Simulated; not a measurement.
**TiS2 under changes of volume**

One of the cells (19.139 Å³/atom); the others are scaled copies at fixed shape and fractional positions:

```xyz
3
Lattice="3.4120 0.0000 0.0000 -1.7060 2.9549 0.0000 0.0000 0.0000 5.6950" Properties=species:S:1:pos:R:3 pbc="T T T"
Ti    0.0000    0.0000    0.0000
S     1.7060    0.9850    4.2713
S     0.0000    1.9699    1.4238
```

* Program: an electronic-structure code
* Functional: PBEsol
* Potentials or basis: all-electron LAPW, scalar-relativistic
* Cutoff: 250 eV (chosen from the basis error)
* Basis error allowed: 0.001 eV/atom
* k mesh: 9 × 9 × 5
* Occupations: fermi-dirac, width 0.05 eV
* Spin: no spin polarisation

```tsv
volume (Å³/atom)	energy over the lowest point (meV/atom)	pressure (GPa)	largest force (eV/Å)
17.991	3.72	2.7	0.456
18.374	0.00	0.4	0.195
18.756	1.55	-1.7	0.048
19.139	7.85	-3.6	0.273
19.522	18.43	-5.3	0.482
19.905	32.86	-6.8	0.676
20.287	?	?	?
```

Question: What does the run at 20.287 Å³/atom give?

Answer: Energy over the lowest point 50.77 meV/atom; pressure -8.2 GPa; largest force 0.856 eV/Å.

Worked out: A Birch-Murnaghan fit of order 3 (a polynomial in V^(-2/3)) to the other rows has its minimum at 18.45 Å³/atom with B0 = V·E''(V) = 104 GPa and B' = 4.1 at fixed shape and positions, which overstates the stiffness. It gives 50.71 meV/atom at 20.287 Å³/atom, against the run's 50.77, and -dE/dV = -8.2 GPa, against -8.2.

Energies are extrapolated to zero smearing.

Caveats: this functional lacks dispersion, which binds the layers, so the pressure and a relaxed spacing across them are unreliable (some runs).

Run times: 7 timed runs behind this (PBEsol single point; inputs of 3 atoms) needed 6 to 7.7 s of wall time each (median 7 s), on 2 threads of AMD EPYC 7R13 (Zen 3). Launch command: `dft run input.yaml --threads 2 --pin off --max-ram 8192MiB --backend cpu --events-out ev --progress --plain --runs-dir out`. The hosts were shared, and the program was a development build.
